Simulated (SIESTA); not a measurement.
## LiO under changes of volume

One of the cells (8.175 Å³/atom); the others are scaled copies at fixed shape and fractional positions:

```
CELL_PARAMETERS angstrom
2.53812 0.00000 0.00000
0.00000 2.53812 0.00000
0.00000 0.00000 2.53812
ATOMIC_POSITIONS crystal
O 0.00000 0.00000 0.00000
Li 0.50000 0.50000 0.50000
```

The cell comes from a database or a generator and needn't be the stable form of this composition.

```yaml
Program: SIESTA 5.4.2
Functional: LDA
Potentials_or_basis: PseudoDojo 0.4 standard (LDA files)
Basis: DZP (energy shift 0.003 Ry; two zetas on semicore shells)
Grid_cutoff: 800 Ry
Energy_shift: 0.003 Ry
k_mesh: 10 × 10 × 10
Occupations: fermi-dirac, width 0.05 eV
Spin: no spin polarisation
```

```csv
volume (Å³/atom),energy over the lowest point (meV/atom),pressure (GPa)
7.685,0.00,-7.8
7.848,9.02,-9.6
8.012,19.53,-10.8
8.175,31.35,-12.1
8.339,44.43,-13.3
8.502,58.56,-14.2
8.666,?,?
```

Problem. What does the run at 8.666 Å³/atom give?

Solution. Energy over the lowest point 73.59 meV/atom; pressure -15.1 GPa.

Worked out: A Birch-Murnaghan fit of order 3 (a polynomial in V^(-2/3)) to the other rows has no minimum within the range. It gives 73.79 meV/atom at 8.666 Å³/atom, against the run's 73.59, and -dE/dV = -15.4 GPa, against -15.1.

Energies are extrapolated to zero smearing.

Caveats: the basis of atomic orbitals isn't converged, which shifts pressures, moduli and gaps; an odd number of electrons without spin polarisation forces a metal; a magnetic or distorted state may lie lower.

Timing: 7 timed runs behind this (LDA single point; inputs of 2 atoms) took 44 to 57 s of wall time each (median 51 s), on one thread of Arm Neoverse V1. Launch command of the longest: `siesta < LiO.fdf > LiO.out 2>&1`. The hosts were shared, so the times are rough.
